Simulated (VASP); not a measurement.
# Se (P3_221) in VASP: a series of runs, part 3 of 7

VASP 6.6.1.

## Step 30: Equation of state, PBE, 26.29 Å³/atom

The input, INCAR:

```
ADDGRID = False ; ALGO = Normal
EDIFF = 1E-6 ; ENCUT = 300
GGA = PE ; ISIF = 2
ISMEAR = 0 ; LASPH = True
LCHARG = False ; LREAL = False
LWAVE = False ; NELM = 100
PREC = Accurate ; SIGMA = 0.05
```

The input, KPOINTS:

```
k-points
0
Gamma
  6 6 5
```

The input, POSCAR:

```
Se
1.0
    4.3111753759      0.0000000000      0.0000000000
   -2.1555876880      3.7335873957      0.0000000000
    0.0000000000      0.0000000000      4.8994521372
Se
3
Direct
    0.7830000000      0.7830000000      0.5000000000
    0.0000000000      0.2170000000      0.8333333333
    0.2170000000      0.0000000000      0.1666666667
```

Potentials or basis: VASP PAW PBE potentials, release 64 (Se).

Run with:

```bash
> cat potpaw_PBE.64/Se/POTCAR > POTCAR
> mpirun -np 1 vasp_std > vasp.out
```

Run time: 4.9 s. Hardware: 1 thread of Intel Xeon 6975P-C (Granite Rapids), shared host; peak memory 0.14 GiB.

The run converged, but some of its settings lie outside the range that counts as converged, so its numbers aren't taken as properties of the crystal.

What came out:

```
Free energy            : -10.2649 eV
Pressure               : 8.0 GPa
Largest force          : 1.587 eV/Å
Band gap on the k mesh : 1.44 eV, indirect (least direct gap 1.52 eV)
```

Caveat: an odd mesh through Γ misses points on the zone boundary, where band edges often lie; forces of over 1 eV/Å show positions far from the minimum, so gaps and moduli don't describe the material at rest.

## Step 31: Equation of state, PBE, 27.91 Å³/atom

INCAR is that of step 30.

KPOINTS is that of step 30.

The input, POSCAR:

```
Se
1.0
    4.3982932996      0.0000000000      0.0000000000
   -2.1991466498      3.8090337307      0.0000000000
    0.0000000000      0.0000000000      4.9984576426
Se
3
Direct
    0.7830000000      0.7830000000      0.5000000000
    0.0000000000      0.2170000000      0.8333333333
    0.2170000000      0.0000000000      0.1666666667
```

Run with:

```bash
> cat potpaw_PBE.64/Se/POTCAR > POTCAR
> mpirun -np 1 vasp_std > vasp.out
```

Run time: 6.6 s. Hardware: 1 thread of Intel Xeon 6975P-C (Granite Rapids), shared host; peak memory 0.15 GiB.

These settings aren't checked as converged: the numbers below hold their error.

Results:

| Item | Value |
| --- | --- |
| Free energy | -10.4407 eV |
| Pressure | 3.7 GPa |
| Largest force | 0.831 eV/Å |
| Band gap on the k mesh | 1.40 eV, indirect (least direct gap 1.41 eV) |

Caveat: an odd mesh through Γ misses points on the zone boundary, where band edges often lie.

## Step 32: Equation of state, PBE, 26.29 Å³/atom

INCAR: that of step 31 with these lines changed.

```diff
@@ -1,3 +1,3 @@
 ADDGRID = False ; ALGO = Normal
-EDIFF = 1E-6 ; ENCUT = 300
+EDIFF = 1E-6 ; ENCUT = 250
 GGA = PE ; ISIF = 2
```

The input, KPOINTS:

```
k-points
0
Gamma
  7 7 6
```

The input, POSCAR:

```
Se
1.0
    4.3111753759      0.0000000000      0.0000000000
   -2.1555876880      3.7335873957      0.0000000000
    0.0000000000      0.0000000000      4.8994521372
Se
3
Direct
    0.7830000000      0.7830000000      0.5000000000
    0.0000000000      0.2170000000      0.8333333333
    0.2170000000      0.0000000000      0.1666666667
```

Run with:

```bash
> cat potpaw_PBE.64/Se/POTCAR > POTCAR
> mpirun -np 1 vasp_std > vasp.out
```

Run time: 5.8 s. Hardware: 1 thread of Intel Xeon 6975P-C (Granite Rapids), shared host; peak memory 0.14 GiB.

These settings aren't checked as converged: the numbers below hold their error.

Results:

```yaml
Free_energy: -10.2610 eV
Pressure: 7.9 GPa
Largest_force: 1.593 eV/Å
Band_gap_on_the_k_mesh: 1.18 eV, indirect (least direct gap 1.41 eV)
```

Caveat: the cutoff is under 1.25 times the usual one of these potentials, so pressure, stress and relaxed cells hold a basis-set (Pulay) error; an odd mesh through Γ misses points on the zone boundary, where band edges often lie; forces of over 1 eV/Å show positions far from the minimum, so gaps and moduli don't describe the material at rest.

## Step 33: Equation of state, PBE, 27.91 Å³/atom

INCAR is that of step 32.

KPOINTS is that of step 32.

The input, POSCAR:

```
Se
1.0
    4.3982932996      0.0000000000      0.0000000000
   -2.1991466498      3.8090337307      0.0000000000
    0.0000000000      0.0000000000      4.9984576426
Se
3
Direct
    0.7830000000      0.7830000000      0.5000000000
    0.0000000000      0.2170000000      0.8333333333
    0.2170000000      0.0000000000      0.1666666667
```

Potentials or basis: VASP PAW PBE potentials, release 64 (Se).

Run with:

```bash
> cat potpaw_PBE.64/Se/POTCAR > POTCAR
> mpirun -np 1 vasp_std > vasp.out
```

Run time: 6 s. Hardware: 1 thread of Intel Xeon 6975P-C (Granite Rapids), shared host; peak memory 0.14 GiB.

The run converged, but some of its settings lie outside the range that counts as converged, so its numbers aren't taken as properties of the crystal.

Results:

| Quantity | Value |
| --- | --- |
| Free energy | -10.4369 eV |
| Pressure | 3.6 GPa |
| Largest force | 0.838 eV/Å |
| Band gap on the k mesh | 1.13 eV, indirect (least direct gap 1.34 eV) |

Caveat: the cutoff is under 1.25 times the usual one of these potentials, so pressure, stress and relaxed cells hold a basis-set (Pulay) error; an odd mesh through Γ misses points on the zone boundary, where band edges often lie.

## Step 34: Equation of state, PBE, 26.29 Å³/atom

INCAR: that of step 33 with these lines changed.

```diff
@@ -1,3 +1,3 @@
 ADDGRID = False ; ALGO = Normal
-EDIFF = 1E-6 ; ENCUT = 250
+EDIFF = 1E-6 ; ENCUT = 350
 GGA = PE ; ISIF = 2
```

The input, KPOINTS:

```
k-points
0
Gamma
  6 6 5
```

The input, POSCAR:

```
Se
1.0
    4.3111753759      0.0000000000      0.0000000000
   -2.1555876880      3.7335873957      0.0000000000
    0.0000000000      0.0000000000      4.8994521372
Se
3
Direct
    0.7830000000      0.7830000000      0.5000000000
    0.0000000000      0.2170000000      0.8333333333
    0.2170000000      0.0000000000      0.1666666667
```

Run with:

```bash
> cat potpaw_PBE.64/Se/POTCAR > POTCAR
> mpirun -np 1 vasp_std > vasp.out
```

Wall time 6.9 s (1 thread of Intel Xeon 6975P-C (Granite Rapids), shared host); peak memory 0.15 GiB.

These settings aren't checked as converged: the numbers below hold their error.

What came out:

* Free energy: -10.2657 eV
* Pressure: 8.0 GPa
* Largest force: 1.586 eV/Å
* Band gap on the k mesh: 1.44 eV, indirect (least direct gap 1.52 eV)

Caveat: an odd mesh through Γ misses points on the zone boundary, where band edges often lie; forces of over 1 eV/Å show positions far from the minimum, so gaps and moduli don't describe the material at rest.

## Step 35: Equation of state, PBE, 27.91 Å³/atom

INCAR is that of step 34.

KPOINTS is that of step 34.

The input, POSCAR:

```
Se
1.0
    4.3982932996      0.0000000000      0.0000000000
   -2.1991466498      3.8090337307      0.0000000000
    0.0000000000      0.0000000000      4.9984576426
Se
3
Direct
    0.7830000000      0.7830000000      0.5000000000
    0.0000000000      0.2170000000      0.8333333333
    0.2170000000      0.0000000000      0.1666666667
```

Run with:

```bash
> cat potpaw_PBE.64/Se/POTCAR > POTCAR
> mpirun -np 1 vasp_std > vasp.out
```

Run time: 6.9 s. Hardware: 1 thread of Intel Xeon 6975P-C (Granite Rapids), shared host; peak memory 0.15 GiB.

The run converged, but some of its settings lie outside the range that counts as converged, so its numbers aren't taken as properties of the crystal.

What came out:

* Free energy: -10.4414 eV
* Pressure: 3.7 GPa
* Largest force: 0.830 eV/Å
* Band gap on the k mesh: 1.40 eV, indirect (least direct gap 1.41 eV)

Caveat: an odd mesh through Γ misses points on the zone boundary, where band edges often lie.

## Step 36: Equation of state, PBE, 26.29 Å³/atom

INCAR: that of step 35 with these lines changed.

```diff
@@ -1,3 +1,3 @@
 ADDGRID = False ; ALGO = Normal
-EDIFF = 1E-6 ; ENCUT = 350
+EDIFF = 1E-6 ; ENCUT = 400
 GGA = PE ; ISIF = 2
```

KPOINTS is that of step 35.

The input, POSCAR:

```
Se
1.0
    4.3111753759      0.0000000000      0.0000000000
   -2.1555876880      3.7335873957      0.0000000000
    0.0000000000      0.0000000000      4.8994521372
Se
3
Direct
    0.7830000000      0.7830000000      0.5000000000
    0.0000000000      0.2170000000      0.8333333333
    0.2170000000      0.0000000000      0.1666666667
```

Potentials or basis: VASP PAW PBE potentials, release 64 (Se).

Run with:

```bash
> cat potpaw_PBE.64/Se/POTCAR > POTCAR
> mpirun -np 1 vasp_std > vasp.out
```

Run time: 7.1 s. Hardware: 1 thread of Intel Xeon 6975P-C (Granite Rapids), shared host; peak memory 0.16 GiB.

The run converged, but some of its settings lie outside the range that counts as converged, so its numbers aren't taken as properties of the crystal.

What came out:

| Item | Value |
| --- | --- |
| Free energy | -10.2661 eV |
| Pressure | 8.0 GPa |
| Largest force | 1.586 eV/Å |
| Band gap on the k mesh | 1.44 eV, indirect (least direct gap 1.52 eV) |

Caveat: an odd mesh through Γ misses points on the zone boundary, where band edges often lie; forces of over 1 eV/Å show positions far from the minimum, so gaps and moduli don't describe the material at rest.

## Step 37: Equation of state, PBE, 27.91 Å³/atom

INCAR is that of step 36.

KPOINTS is that of step 36.

The input, POSCAR:

```
Se
1.0
    4.3982932996      0.0000000000      0.0000000000
   -2.1991466498      3.8090337307      0.0000000000
    0.0000000000      0.0000000000      4.9984576426
Se
3
Direct
    0.7830000000      0.7830000000      0.5000000000
    0.0000000000      0.2170000000      0.8333333333
    0.2170000000      0.0000000000      0.1666666667
```

Run with:

```bash
> cat potpaw_PBE.64/Se/POTCAR > POTCAR
> mpirun -np 1 vasp_std > vasp.out
```

Wall time 9.1 s (1 thread of Intel Xeon 6975P-C (Granite Rapids), shared host); peak memory 0.17 GiB.

These settings aren't checked as converged: the numbers below hold their error.

What came out:

| Quantity | Value |
| --- | --- |
| Free energy | -10.4418 eV |
| Pressure | 3.7 GPa |
| Largest force | 0.830 eV/Å |
| Band gap on the k mesh | 1.40 eV, indirect (least direct gap 1.41 eV) |

Caveat: an odd mesh through Γ misses points on the zone boundary, where band edges often lie.

## Step 38: Equation of state, PBE, 26.29 Å³/atom

INCAR: that of step 37 with these lines changed.

```diff
@@ -6,2 +6,2 @@
 LWAVE = False ; NELM = 100
-PREC = Accurate ; SIGMA = 0.05
+PREC = Accurate ; SIGMA = 0.5
```

KPOINTS is that of step 37.

The input, POSCAR:

```
Se
1.0
    4.3111753759      0.0000000000      0.0000000000
   -2.1555876880      3.7335873957      0.0000000000
    0.0000000000      0.0000000000      4.8994521372
Se
3
Direct
    0.7830000000      0.7830000000      0.5000000000
    0.0000000000      0.2170000000      0.8333333333
    0.2170000000      0.0000000000      0.1666666667
```

Run with:

```bash
> cat potpaw_PBE.64/Se/POTCAR > POTCAR
> mpirun -np 1 vasp_std > vasp.out
```

It took 7.3 s on 1 thread of Intel Xeon 6975P-C (Granite Rapids), shared host; peak memory 0.16 GiB.

The run converged, but some of its settings lie outside the range that counts as converged, so its numbers aren't taken as properties of the crystal.

What came out:

```
Free energy            : -10.2672 eV
Pressure               : 8.0 GPa
Largest force          : 1.586 eV/Å
Band gap on the k mesh : 1.44 eV, indirect (least direct gap 1.52 eV)
```

Caveat: an odd mesh through Γ misses points on the zone boundary, where band edges often lie; forces of over 1 eV/Å show positions far from the minimum, so gaps and moduli don't describe the material at rest.

## Step 39: Equation of state, PBE, 27.91 Å³/atom

INCAR is that of step 38.

KPOINTS is that of step 38.

The input, POSCAR:

```
Se
1.0
    4.3982932996      0.0000000000      0.0000000000
   -2.1991466498      3.8090337307      0.0000000000
    0.0000000000      0.0000000000      4.9984576426
Se
3
Direct
    0.7830000000      0.7830000000      0.5000000000
    0.0000000000      0.2170000000      0.8333333333
    0.2170000000      0.0000000000      0.1666666667
```

Potentials or basis: VASP PAW PBE potentials, release 64 (Se).

Run with:

```bash
> cat potpaw_PBE.64/Se/POTCAR > POTCAR
> mpirun -np 1 vasp_std > vasp.out
```

Run time: 9.1 s. Hardware: 1 thread of Intel Xeon 6975P-C (Granite Rapids), shared host; peak memory 0.17 GiB.

These settings aren't checked as converged: the numbers below hold their error.

What came out:

| Property | Result |
| --- | --- |
| Free energy | -10.4432 eV |
| Pressure | 3.7 GPa |
| Largest force | 0.829 eV/Å |
| Band gap on the k mesh | 1.40 eV, indirect (least direct gap 1.41 eV) |

Caveat: an odd mesh through Γ misses points on the zone boundary, where band edges often lie.

## Step 40: Equation of state, PBE, 26.29 Å³/atom

INCAR: that of step 39 with these lines changed.

```diff
@@ -6,2 +6,2 @@
 LWAVE = False ; NELM = 100
-PREC = Accurate ; SIGMA = 0.5
+PREC = Accurate ; SIGMA = 0.2
```

KPOINTS is that of step 39.

The input, POSCAR:

```
Se
1.0
    4.3111753759      0.0000000000      0.0000000000
   -2.1555876880      3.7335873957      0.0000000000
    0.0000000000      0.0000000000      4.8994521372
Se
3
Direct
    0.7830000000      0.7830000000      0.5000000000
    0.0000000000      0.2170000000      0.8333333333
    0.2170000000      0.0000000000      0.1666666667
```

Run with:

```bash
> cat potpaw_PBE.64/Se/POTCAR > POTCAR
> mpirun -np 1 vasp_std > vasp.out
```

Run time: 7.6 s. Hardware: 1 thread of Intel Xeon 6975P-C (Granite Rapids), shared host; peak memory 0.16 GiB.

The run converged, but some of its settings lie outside the range that counts as converged, so its numbers aren't taken as properties of the crystal.

What came out:

```yaml
Free_energy: -10.2661 eV
Pressure: 8.0 GPa
Largest_force: 1.586 eV/Å
Band_gap_on_the_k_mesh: 1.44 eV, indirect (least direct gap 1.52 eV)
```

Caveat: an odd mesh through Γ misses points on the zone boundary, where band edges often lie; forces of over 1 eV/Å show positions far from the minimum, so gaps and moduli don't describe the material at rest.

## Step 41: Equation of state, PBE, 27.91 Å³/atom

INCAR is that of step 40.

KPOINTS is that of step 40.

The input, POSCAR:

```
Se
1.0
    4.3982932996      0.0000000000      0.0000000000
   -2.1991466498      3.8090337307      0.0000000000
    0.0000000000      0.0000000000      4.9984576426
Se
3
Direct
    0.7830000000      0.7830000000      0.5000000000
    0.0000000000      0.2170000000      0.8333333333
    0.2170000000      0.0000000000      0.1666666667
```

Run with:

```bash
> cat potpaw_PBE.64/Se/POTCAR > POTCAR
> mpirun -np 1 vasp_std > vasp.out
```

Run time: 9.4 s. Hardware: 1 thread of Intel Xeon 6975P-C (Granite Rapids), shared host; peak memory 0.17 GiB.

The run converged, but some of its settings lie outside the range that counts as converged, so its numbers aren't taken as properties of the crystal.

What came out:

```yaml
Free_energy: -10.4418 eV
Pressure: 3.7 GPa
Largest_force: 0.830 eV/Å
Band_gap_on_the_k_mesh: 1.40 eV, indirect (least direct gap 1.41 eV)
```

Caveat: an odd mesh through Γ misses points on the zone boundary, where band edges often lie.

## Step 42: Equation of state, PBE, 26.29 Å³/atom

INCAR: that of step 41 with these lines changed.

```diff
@@ -6,2 +6,2 @@
 LWAVE = False ; NELM = 100
-PREC = Accurate ; SIGMA = 0.2
+PREC = Accurate ; SIGMA = 0.1
```

KPOINTS is that of step 41.

The input, POSCAR:

```
Se
1.0
    4.3111753759      0.0000000000      0.0000000000
   -2.1555876880      3.7335873957      0.0000000000
    0.0000000000      0.0000000000      4.8994521372
Se
3
Direct
    0.7830000000      0.7830000000      0.5000000000
    0.0000000000      0.2170000000      0.8333333333
    0.2170000000      0.0000000000      0.1666666667
```

Potentials or basis: VASP PAW PBE potentials, release 64 (Se).

Run with:

```bash
> cat potpaw_PBE.64/Se/POTCAR > POTCAR
> mpirun -np 1 vasp_std > vasp.out
```

It took 7.3 s on 1 thread of Intel Xeon 6975P-C (Granite Rapids), shared host; peak memory 0.16 GiB.

These settings aren't checked as converged: the numbers below hold their error.

Results:

```
Free energy            : -10.2661 eV
Pressure               : 8.0 GPa
Largest force          : 1.586 eV/Å
Band gap on the k mesh : 1.44 eV, indirect (least direct gap 1.52 eV)
```

Caveat: an odd mesh through Γ misses points on the zone boundary, where band edges often lie; forces of over 1 eV/Å show positions far from the minimum, so gaps and moduli don't describe the material at rest.

## Step 43: Equation of state, PBE, 27.91 Å³/atom

INCAR is that of step 42.

KPOINTS is that of step 42.

The input, POSCAR:

```
Se
1.0
    4.3982932996      0.0000000000      0.0000000000
   -2.1991466498      3.8090337307      0.0000000000
    0.0000000000      0.0000000000      4.9984576426
Se
3
Direct
    0.7830000000      0.7830000000      0.5000000000
    0.0000000000      0.2170000000      0.8333333333
    0.2170000000      0.0000000000      0.1666666667
```

Run with:

```bash
> cat potpaw_PBE.64/Se/POTCAR > POTCAR
> mpirun -np 1 vasp_std > vasp.out
```

It took 9.2 s on 1 thread of Intel Xeon 6975P-C (Granite Rapids), shared host; peak memory 0.17 GiB.

These settings aren't checked as converged: the numbers below hold their error.

What came out:

| Item | Value |
| --- | --- |
| Free energy | -10.4418 eV |
| Pressure | 3.7 GPa |
| Largest force | 0.830 eV/Å |
| Band gap on the k mesh | 1.40 eV, indirect (least direct gap 1.41 eV) |

Caveat: an odd mesh through Γ misses points on the zone boundary, where band edges often lie.

## Step 44: Equation of state, PBE, 26.29 Å³/atom

INCAR: that of step 43 with these lines changed.

```diff
@@ -6,2 +6,2 @@
 LWAVE = False ; NELM = 100
-PREC = Accurate ; SIGMA = 0.1
+PREC = Accurate ; SIGMA = 0.01
```

KPOINTS is that of step 43.

The input, POSCAR:

```
Se
1.0
    4.3111753759      0.0000000000      0.0000000000
   -2.1555876880      3.7335873957      0.0000000000
    0.0000000000      0.0000000000      4.8994521372
Se
3
Direct
    0.7830000000      0.7830000000      0.5000000000
    0.0000000000      0.2170000000      0.8333333333
    0.2170000000      0.0000000000      0.1666666667
```

Run with:

```bash
> cat potpaw_PBE.64/Se/POTCAR > POTCAR
> mpirun -np 1 vasp_std > vasp.out
```

Run time: 7.3 s. Hardware: 1 thread of Intel Xeon 6975P-C (Granite Rapids), shared host; peak memory 0.16 GiB.

The run converged, but some of its settings lie outside the range that counts as converged, so its numbers aren't taken as properties of the crystal.

Results:

```yaml
Free_energy: -10.2661 eV
Pressure: 8.0 GPa
Largest_force: 1.586 eV/Å
Band_gap_on_the_k_mesh: 1.44 eV, indirect (least direct gap 1.52 eV)
```

Caveat: an odd mesh through Γ misses points on the zone boundary, where band edges often lie; forces of over 1 eV/Å show positions far from the minimum, so gaps and moduli don't describe the material at rest.

## Step 45: Equation of state, PBE, 27.91 Å³/atom

INCAR is that of step 44.

KPOINTS is that of step 44.

The input, POSCAR:

```
Se
1.0
    4.3982932996      0.0000000000      0.0000000000
   -2.1991466498      3.8090337307      0.0000000000
    0.0000000000      0.0000000000      4.9984576426
Se
3
Direct
    0.7830000000      0.7830000000      0.5000000000
    0.0000000000      0.2170000000      0.8333333333
    0.2170000000      0.0000000000      0.1666666667
```

Potentials or basis: VASP PAW PBE potentials, release 64 (Se).

Run with:

```bash
> cat potpaw_PBE.64/Se/POTCAR > POTCAR
> mpirun -np 1 vasp_std > vasp.out
```

Run time: 9.4 s. Hardware: 1 thread of Intel Xeon 6975P-C (Granite Rapids), shared host; peak memory 0.17 GiB.

These settings aren't checked as converged: the numbers below hold their error.

What came out:

```
Free energy            : -10.4418 eV
Pressure               : 3.7 GPa
Largest force          : 0.830 eV/Å
Band gap on the k mesh : 1.40 eV, indirect (least direct gap 1.41 eV)
```

Caveat: an odd mesh through Γ misses points on the zone boundary, where band edges often lie.

## Step 46: Equation of state, PBE, 26.29 Å³/atom

INCAR: that of step 45 with these lines changed.

```diff
@@ -6,2 +6,2 @@
 LWAVE = False ; NELM = 100
-PREC = Accurate ; SIGMA = 0.01
+PREC = Low ; SIGMA = 0.05
```

KPOINTS is that of step 45.

The input, POSCAR:

```
Se
1.0
    4.3111753759      0.0000000000      0.0000000000
   -2.1555876880      3.7335873957      0.0000000000
    0.0000000000      0.0000000000      4.8994521372
Se
3
Direct
    0.7830000000      0.7830000000      0.5000000000
    0.0000000000      0.2170000000      0.8333333333
    0.2170000000      0.0000000000      0.1666666667
```

Run with:

```bash
> cat potpaw_PBE.64/Se/POTCAR > POTCAR
> mpirun -np 1 vasp_std > vasp.out
```

It took 4.5 s on 1 thread of Intel Xeon 6975P-C (Granite Rapids), shared host; peak memory 0.12 GiB.

These settings aren't checked as converged: the numbers below hold their error.

What came out:

```
Free energy            : -10.2667 eV
Pressure               : 8.0 GPa
Largest force          : 1.584 eV/Å
Band gap on the k mesh : 1.44 eV, indirect (least direct gap 1.52 eV)
```

Caveat: an odd mesh through Γ misses points on the zone boundary, where band edges often lie; forces of over 1 eV/Å show positions far from the minimum, so gaps and moduli don't describe the material at rest.

(Part 3 of 7 ends here.)
